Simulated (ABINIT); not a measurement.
Runs of ABINIT 10.8.3 (patched build) on SiRu. The structure is cubic, space group P2_13 (No. 198). Conventional cell: a = 4.709 Å, b = 4.709 Å, c = 4.709 Å, α = 90.00°, β = 90.00°, γ = 90.00°. Around Ru (site symmetry 3) lie 7 Si at 2.38 to 2.70 Å. Si (site symmetry 3) has 7 Ru at 2.38 to 2.70 Å as nearest neighbours. The cell comes from a database or a generator and needn't be the stable form of this composition.

```csv
task,level,potentials or basis,k mesh,cutoff (eV),fine-grid cutoff,mesh quality,gap on the mesh (eV),pressure (GPa),V0 of scaled cells (Å³/atom),B0 (GPa),largest force (eV/Å)
equation of state,PBEsol,JTH PAW PBE v2.0,5 × 5 × 5,408,816.342 eV,not flagged,-,-,(a),262,-
band structure,r2SCAN,JTH PAW PBE v2.0,5 × 5 × 5,490,979.61 eV,not flagged,0.32,-,-,-,-
equation of state,LDA,JTH PAW LDA v2.0,6 × 6 × 6,408,816.342 eV,not flagged,-,-,12.72,273,-
equation of state,PBE,JTH PAW PBE v2.0,6 × 6 × 6,408,816.342 eV,not flagged,-,-,13.28,(b),-
equation of state,r2SCAN,JTH PAW PBE v2.0,3 × 3 × 3,490,979.61 eV,coarse,-,-,13.05,258,-
single point,PBE,JTH PAW PBE v2.0,6 × 6 × 6,408,816.342 eV,not flagged,0.26,4.4,-,-,0.11
band structure,LDA,JTH PAW LDA v2.0,6 × 6 × 6,408,816.342 eV,not flagged,0.24,-6.7,-,-,0.08
band structure,PBEsol,JTH PAW PBE v2.0,6 × 6 × 6,408,816.342 eV,not flagged,0.25,-2.1,-,-,0.07
```

Alike in all rows: no spin polarisation; cell as given; smearing fermi-dirac 0.05 eV.

Q: Fill in the values left out.

A: (a) 12.95; (b) 241.

Caveats: some runs use coarse meshes; pressures at fixed basis lie under the slope of the energies (some runs); the cell was scaled at fixed shape and fractional positions, which overstates the stiffness of a crystal with free parameters, most of all of layers and chains (some runs); the PAW data sets were made with another functional, which shifts forces and pressure a little (some runs).

A k mesh can miss the band edges, and the runs leave out spin-orbit coupling on Ru.

Not every run made on this cell is shown here.

Time and hardware: 8 timed runs behind this (inputs of 8 atoms) took 5.5 to 37 min of wall time each (median 13 min), on 1 to 4 threads or MPI ranks of Arm Neoverse V1 or Arm Neoverse V2. Among them: PBE single point, 5.5 min on one thread; LDA band structure, 7.3 min on one thread; PBEsol equation of state, 11 min on one thread; r2SCAN equation of state, 14 min on 4 MPI ranks; PBE equation of state, 16 min on one thread; r2SCAN band structure, 37 min on one thread. Launch command of the longest: `abinit run.abi > log 2>&1`. Each time covers all that its run computed. The hosts were shared, so the times are rough.
